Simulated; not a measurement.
**CoS: frozen-core PAW against all-electron methods**

```
Co S
1.0
     3.37700    0.00000    0.00000
    -1.68850    2.92457    0.00000
     0.00000    0.00000    5.15000
Co S
2 2
Direct
  0.00000 0.00000 0.00000
  0.00000 0.00000 0.50000
  0.33333 0.66667 0.25000
  0.66667 0.33333 0.75000
```

Atoms are numbered in the order listed.

The geometry is COD entry 1011037, unchecked; take it as a test cell. It is an old determination, and later ones may differ.

Methods: DFT, PBE, PAW with the program's default frozen-core files, scalar-relativistic; DFT, PBE, all-electron PAW with datasets made for the crystal, scalar-relativistic; DFT, PBE, all-electron LAPW, scalar-relativistic.

For PAW: a Γ-centred 12×12×7 k mesh, Fermi–Dirac smearing of 0.08 eV, cutoff 420 eV, spin-polarised from start moments Co1 2, Co2 2 μB (the moments died away, and the run ended non-magnetic). The crystal-made all-electron datasets (AE datasets) take a cutoff of 320 eV at this cell. LAPW targets a basis error of 1 meV/atom. The runs share mesh, smearing and spin set-up. Plane-wave (PAW) pressures include the program's estimate of the Pulay term.

Stress and pressure are positive in compression.

In a metal, gradients converge slowly with the k mesh: the values move by tens of per cent from one mesh to another, at times in sign, so only the comparison on one mesh counts.

Levels count from the Fermi level.

```
                             quantity     PAW  AE datasets    LAPW
                       pressure (GPa)   -2.97        -2.96   -2.95
                      stress xx (GPa)   -3.11        -3.11   -3.10
                      stress zz (GPa)   -2.67        -2.65   -2.64
       highest filled level at Γ (eV)  -0.864       -0.863  -0.863
         lowest empty level at Γ (eV)   0.421        0.421   0.421
       highest filled level at L (eV)  -1.005       -1.005  -1.005
         lowest empty level at L (eV)   0.128        0.129   0.129
       highest filled level at K (eV)  -0.116       -0.118  -0.118
         lowest empty level at K (eV)   0.465        0.465   0.465
field gradient Vzz at Co1 (10²¹ V/m²)       ?            ?       –
 field gradient Vzz at S3 (10²¹ V/m²)   -0.70        -0.71       –
```

Task: Give the missing entry: row "field gradient Vzz at Co1 (10²¹ V/m²)", column "AE datasets".

Result: 1.73.

Task: Fill in "PAW" for the row "field gradient Vzz at Co1 (10²¹ V/m²)".

Result: 1.57.

Time and hardware: 3 timed runs behind this (inputs of 4 atoms) took 50 s to 2.8 min of wall time each, on one thread (processor not recorded). The program was a development build.
